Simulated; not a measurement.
**CaTl$_{3}$: distorted cells**

The calculation used an electronic-structure code, DFT PBEsol, scalar-relativistic, plane waves, PAW.

Settings: cutoff 420 eV, Γ-centred mesh 10×10×10 on the computed 4-atom cell, Gaussian smearing of 0.10 eV; no spin polarisation.

Reference cell:

```
Ca Tl
1.0
     4.79400    0.00000    0.00000
     0.00000    4.79400    0.00000
     0.00000    0.00000    4.79400
Ca Tl
1 3
Direct
  0.00000 0.00000 0.00000
  0.00000 0.50000 0.50000
  0.50000 0.00000 0.50000
  0.50000 0.50000 0.00000
```

Each variant moves atoms of this cell by the vectors given, if any (Å), and then applies a symmetric strain (tensor components, Cartesian axes). The reference cell isn't relaxed at this level. Energies are per atom at zero smearing, counted from the lowest variant. Pressure is positive in compression.

1. strain (xx yy zz yz xz xy, %) -0.86 -0.86 -0.86 0.00 0.00 0.00
2. strain (xx yy zz yz xz xy, %) 0.79 0.79 0.79 0.00 0.00 0.00
3. strain (xx yy zz yz xz xy, %) 1.26 1.26 1.26 0.00 0.00 0.00

```csv
result,ΔE (meV/atom),P (GPa)
A,0.0,0.22
B,6.2,-1.53
C,10.5,-1.94
```

Which variant gave which result?

A is 1, B is 2, C is 3. The pressure falls as the cell grows: from the smallest volume to the largest the variants are 1, 2, 3.

Spin–orbit coupling is left out, which can shift energies with elements as heavy as these.

Time and hardware: 3 timed runs behind this (PBEsol single point; inputs of 4 atoms) took 21 to 25 s of wall time each, on one thread (processor not recorded). Launch command: `dft run input.yaml --threads 1 --pin off --max-ram 1331MiB --backend cpu --events-out ev --progress --plain --runs-dir out`. The program was a development build.
